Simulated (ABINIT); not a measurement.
# TePt (R-3m) in ABINIT: equation of state

Aim: energy against volume of TePt in PBEsol, for its equilibrium volume and stiffness.

Program: ABINIT 10.8.3 (patched build). These are calculated values, not measurements. Logs are shortened: lines on timing, memory, paths and dates and some standing lists are left out, and cuts for length are marked. The log counts tension as positive stress, the text compression.

### 1 The crystal as given

It takes space group R-3m (No. 166, trigonal). The conventional cell has a = 3.963 Å, b = 3.963 Å, c = 19.983 Å, α = 90.00°, β = 90.00°, γ = 120.00°. Around Pt (site symmetry 3m) lie 3 Te at 2.59 Å and 3 Pt at 2.72 Å. Te (site symmetry 3m) is surrounded by 3 Pt at 2.59 Å.

### 2 Equation of state, PBEsol

run.abi

```
# Datasets: one volume each
ndtset 7
getwfk -1
scalecart1 3*0.9795861087
scalecart2 3*0.9864848297
scalecart3 3*0.9932883884
scalecart4 3*1.0000000000
scalecart5 3*1.0066227096
scalecart6 3*1.0131594038
scalecart7 3*1.0196128224

# Pseudopotentials
pp_dirpath "./"
pseudos "Pt.GGA_PBE-JTH.xml, Te.GGA_PBE-JTH.xml"

# Structure
acell 13.3094739665 13.3094739665 13.3094739665
rprim
     0.2813497578     0.1624373584     0.9457570610
    -0.2813497578     0.1624373584     0.9457570610
     0.0000000000    -0.3248747168     0.9457570610
ntypat 2
znucl 78 52
natom 4
typat 1 1 2 2
xred
     0.1296666667     0.1296666667     0.1296666667
     0.8703333333     0.8703333333     0.8703333333
     0.4020000000     0.4020000000     0.4020000000
     0.5980000000     0.5980000000     0.5980000000

# Plane-wave basis
ecut 16.0
pawecutdg 32.0
pawxcdev 0

# k points
kptopt 1
ngkpt 8 8 8
nshiftk 1
shiftk 0.0 0.0 0.0

# Exchange and correlation
ixc -116133

# Bands and occupations
nband 20
occopt 3
tsmear 0.00183747

# SCF cycle
nstep 100
tolvrs 1.0e-9

# Output
iomode 3
prtwf 1
prtden 0
prteig 0
prtebands 0
enunit 1
```

Potentials or basis: JTH PAW PBE v2.0.

Command:

```
$ abinit run.abi > log 2>&1
```

run.abo:

```text
.Version 10.8.3 of ABINIT
 DATASET    1 : space group R-3 m (#166); Bravais hR (rhombohedral)
================================================================================
 Values of the parameters that define the memory need for DATASET  1.
     intxc =       0    ionmov =       0      iscf =      17    lmnmax =      18
     lnmax =       6     mgfft =      48  mpssoang =       3    mqgrid =    3001
     natom =       4  nloc_mem =       2    nspden =       1   nspinor =       1
    nsppol =       1      nsym =      12    n1xccc =       1    ntypat =       2
    occopt =       3   xclevel =       2
       mpw =        1786          nfft =      110592          nkpt =          65
 PAW method is used; the additional fine FFT grid is defined by:
   mgfftf=        72    nfftf =    373248
================================================================================
================================================================================
[... 71 lines left out ...]
 DATASET    7 : space group R-3 m (#166); Bravais hR (rhombohedral)
================================================================================
 Values of the parameters that define the memory need for DATASET  7.
     intxc =       0    ionmov =       0      iscf =      17    lmnmax =      18
     lnmax =       6     mgfft =      50  mpssoang =       3    mqgrid =    3001
     natom =       4  nloc_mem =       2    nspden =       1   nspinor =       1
    nsppol =       1      nsym =      12    n1xccc =       1    ntypat =       2
    occopt =       3   xclevel =       2
       mpw =        1994          nfft =      125000          nkpt =          65
 PAW method is used; the additional fine FFT grid is defined by:
   mgfftf=        72    nfftf =    373248
================================================================================
================================================================================

--------------------------------------------------------------------------------
------------- Echo of variables that govern the present computation ------------
--------------------------------------------------------------------------------
 -outvars: echo values of preprocessed input variables --------
            acell      1.3309473967E+01  1.3309473967E+01  1.3309473967E+01 Bohr
              amu      1.95080000E+02  1.27600000E+02
             ecut      1.60000000E+01 Hartree
           enunit           1
           getwfk          -1
                       outvar_i_n : Printing only first  50 k-points.
              ixc     -116133
           jdtset        1    2    3    4    5    6    7
                       outvar_i_n : Printing only first  50 k-points.
         kptrlatt        8    0    0      0    8    0      0    0    8
          kptrlen1     5.86908011E+01
          kptrlen2     5.91041302E+01
          kptrlen3     5.95117578E+01
          kptrlen4     5.99138764E+01
          kptrlen5     6.03106686E+01
          kptrlen6     6.07023073E+01
          kptrlen7     6.10889566E+01
            natom           4
            nband          20
           ndtset           7
            ngfft1         48      48      48
            ngfft2         48      48      48
            ngfft3         48      48      48
            ngfft4         48      48      48
            ngfft5         50      50      50
            ngfft6         50      50      50
            ngfft7         50      50      50
          ngfftdg          72      72      72
             nkpt          65
            nstep         100
             nsym          12
           ntypat           2
                       prtocc : prtvol=0, do not print more k-points.
           occopt           3
        pawecutdg      3.20000000E+01 Hartree
         pawxcdev           0
           prtden           0
        prtebands           0
           prteig           0
            rprim1     2.7560631443E-01  1.5912137982E-01  9.2645047916E-01
                      -2.7560631443E-01  1.5912137982E-01  9.2645047916E-01
                       0.0000000000E+00 -3.1824275965E-01  9.2645047916E-01
            rprim2     2.7754726791E-01  1.6024198984E-01  9.3297499326E-01
[... 16 lines left out ...]
                       0.0000000000E+00 -3.3124642692E-01  9.6430602627E-01
          spgroup         166
           tolvrs      1.00000000E-09
           tsmear      1.83747000E-03 Hartree
            typat      1  1  2  2
           useylm           1
                       outvars : Printing only first  50 k-points.
           xangst1     6.7408522510E-17 -1.1375192448E-17  2.5382467306E+00
                      -8.2029676173E-17 -5.7758414965E-17  1.7036920853E+01
                      -8.7882864657E-18 -4.7512735251E-17  7.8692173684E+00
                       3.3204881309E-16  4.0590645193E-17  1.1705950215E+01
           xangst2     1.5593575922E-18  1.8967538135E-17  2.5561222965E+00
                      -3.9688440113E-18 -5.4322998019E-17  1.7156903121E+01
                      -1.6039432624E-16  4.9271541412E-17  7.9246362179E+00
                       4.2893381587E-17  6.8229403239E-17  1.1788389200E+01
           xangst3    -7.9883143971E-18 -5.1043655078E-18  2.5737512833E+00
                       3.2287571371E-16 -6.2308604592E-17  1.7275230331E+01
                       2.2290442080E-17 -3.7421990387E-18  7.9792906090E+00
                       9.5210502571E-17 -1.1375874561E-16  1.1869691005E+01
           xangst4     1.4045651654E-17  1.0327178833E-17  2.5911420222E+00
                      -3.9669923915E-17 -5.5696891712E-18  1.7391958401E+01
                       5.0827734384E-17 -1.4565457948E-17  8.0332063701E+00
                      -7.3333517791E-17 -1.5051038332E-16  1.1949894053E+01
           xangst5    -4.3026416768E-18 -2.9262300596E-17  2.6083024033E+00
[... 24 lines left out ...]
                      -7.4965291635E-17 -1.0525187140E-17  3.2866038171E+01
                       9.6050497586E-17 -2.7524726421E-17  1.5180559952E+01
                      -1.3858026447E-16 -2.8442340358E-16  2.2582026994E+01
            xcart5    -8.1308143871E-18 -5.5297733940E-17  4.9289771958E+00
                      -1.7551397216E-16 -5.9126575790E-16  3.3083700397E+01
                       9.6088207582E-17  9.1052001203E-17  1.5281096392E+01
                       1.3875633680E-16  6.3379278239E-16  2.2731581201E+01
            xcart6     2.2010833495E-17  5.2979301881E-17  4.9609844378E+00
                      -6.6080814923E-17  6.7657239787E-16  3.3298535638E+01
                      -4.5798792661E-17  3.3023224398E-18  1.5380327071E+01
                       4.5798792661E-17  2.1874228249E-16  2.2879193006E+01
            xcart7    -2.6439121708E-17 -3.0514881605E-19  4.9925839168E+00
                       2.0812214113E-16  1.4535986946E-16  3.3510633940E+01
                       2.2612025529E-17 -4.2180119668E-17  1.5478293579E+01
                       2.0953228988E-16 -1.5717620647E-16  2.3024924279E+01
             xred      1.2966666670E-01  1.2966666670E-01  1.2966666670E-01
                       8.7033333330E-01  8.7033333330E-01  8.7033333330E-01
                       4.0200000000E-01  4.0200000000E-01  4.0200000000E-01
                       5.9800000000E-01  5.9800000000E-01  5.9800000000E-01
            znucl       78.00000   52.00000

================================================================================

 chkinp: Checking input parameters for consistency, jdtset=   1.

 chkinp: Checking input parameters for consistency, jdtset=   2.
[... 36 lines left out ...]
 getcut: wavevector=  0.0000  0.0000  0.0000  ngfft=  72  72  72
         ecut(hartree)=     32.000   => boxcut(ratio)=   2.16900

--- Pseudopotential description ------------------------------------------------
- pspini: atom type   1  psp file is ./Pt.GGA_PBE-JTH.xml
 Pseudopotential format is: paw10
 basis_size (lnmax)=  6 (lmn_size= 18), orbitals=   0   0   1   1   2   2
 Spheres core radius: rc_sph= 2.51621648
 Shapefunction is SIN type: shapef(r)=[sin(pi*r/rshp)/(pi*r/rshp)]**2
 Radius for shape functions =  2.25451594
 Compensation charge density is not taken into account in XC energy/potential

- pspini: atom type   2  psp file is ./Te.GGA_PBE-JTH.xml
 Pseudopotential format is: paw10
 basis_size (lnmax)=  4 (lmn_size=  8), orbitals=   0   0   1   1
 Spheres core radius: rc_sph= 2.31107438
 Shapefunction is SIN type: shapef(r)=[sin(pi*r/rshp)/(pi*r/rshp)]**2
 Radius for shape functions =  2.10488624
 Compensation charge density is not taken into account in XC energy/potential

   9.09165801E+03                                ecore*ucvol(ha*bohr**3)
--------------------------------------------------------------------------------

================================================================================

--- !BeginCycle
iteration_state: {dtset: 1, }
solver: {iscf: 17, nstep: 100, nline: 4, wfoptalg: 10, }
tolerances: {tolvrs: 1.00E-09, }
...
[... 1381 lines left out ...]
-Cartesian components of stress tensor (GPa)         [Pressure= -5.4883E+00 GPa]
- sigma(1 1)=  5.77210480E+00  sigma(3 2)=  0.00000000E+00
- sigma(2 2)=  5.77210482E+00  sigma(3 1)=  0.00000000E+00
- sigma(3 3)=  4.92062809E+00  sigma(2 1)=  0.00000000E+00

== END DATASET(S) ==============================================================
================================================================================

 -outvars: echo values of variables after computation  --------
            acell      1.3309473967E+01  1.3309473967E+01  1.3309473967E+01 Bohr
           etotal1    -7.0847399845E+01
           etotal2    -7.0851447819E+01
           etotal3    -7.0854011592E+01
           etotal4    -7.0855260660E+01
           etotal5    -7.0855348990E+01
           etotal6    -7.0854409694E+01
           etotal7    -7.0852563020E+01
            fcart1     4.6799957037E-18  2.7441713632E-18  1.0156440999E-02
                      -8.9670086228E-19 -3.6432970015E-18 -1.0156440999E-02
                       2.8986369193E-18  6.1415844442E-18 -2.5203961485E-02
                      -6.6819317607E-18 -5.2424588059E-18  2.5203961485E-02
            fcart2     2.9371056918E-19  5.6318532176E-18  9.5464348759E-03
                       1.5847081151E-18 -2.1624062656E-18 -9.5464348759E-03
                      -7.3965101476E-19 -8.4195341904E-19 -1.8610689905E-02
                      -1.1387676695E-18 -2.6274935329E-18  1.8610689905E-02
            fcart3     5.2800256050E-18 -1.4796309678E-18  8.9470121146E-03
                      -5.2800256050E-18  1.4796309678E-18 -8.9470121146E-03
[... 66 lines left out ...]
                      -3.9669923915E-17 -5.5696891712E-18  1.7391958401E+01
                       5.0827734384E-17 -1.4565457948E-17  8.0332063701E+00
                      -7.3333517791E-17 -1.5051038332E-16  1.1949894053E+01
           xangst5    -4.3026416768E-18 -2.9262300596E-17  2.6083024033E+00
                      -9.2877994201E-17 -3.1288436445E-16  1.7507140291E+01
                       5.0847689654E-17  4.8182644011E-17  8.0864079630E+00
                       7.3426691254E-17  3.3538869665E-16  1.2029034731E+01
           xangst6     1.1647631471E-17  2.8035439186E-17  2.6252399064E+00
                      -3.4968461311E-17  3.5802669423E-16  1.7620826204E+01
                      -2.4235677347E-17  1.7475137770E-18  8.1389185765E+00
                       2.4235677347E-17  1.1575343087E-16  1.2107147534E+01
           xangst7    -1.3990980674E-17 -1.6147779928E-19  2.6419616305E+00
                       1.1013349409E-16  7.6921130248E-17  1.7733063792E+01
                       1.1965768594E-17 -2.2320758067E-17  8.1907602199E+00
                       1.1087971268E-16 -8.3174066502E-17  1.2184265203E+01
             xred      1.2966666670E-01  1.2966666670E-01  1.2966666670E-01
                       8.7033333330E-01  8.7033333330E-01  8.7033333330E-01
                       4.0200000000E-01  4.0200000000E-01  4.0200000000E-01
                       5.9800000000E-01  5.9800000000E-01  5.9800000000E-01
 Calculation completed.
```

It took 31 min on 1 thread of Arm Neoverse V2, shared host; peak memory 0.34 GiB.

Results:

```yaml
Equilibrium_volume: 22.91 Å³/atom
Bulk_modulus_at_fixed_shape_and_positions: 132 GPa
Pressure_derivative_of_the_bulk_modulus: 5.2
```

Energy against volume, from the lowest point:
```
volume (Å³/atom)  energy (meV/atom)
          21.292              54.08
          21.745              26.54
          22.198               9.10
          22.651               0.60
          23.104               0.00
          23.557               6.39
          24.010              18.95
```

Caveat: pressures at fixed basis lie under the slope of the energies; the cell was scaled at fixed shape and fractional positions, which overstates the stiffness of a crystal with free parameters, most of all of layers and chains; the PAW data sets were made with another functional, which shifts forces and pressure a little; the atomic spheres overlap.
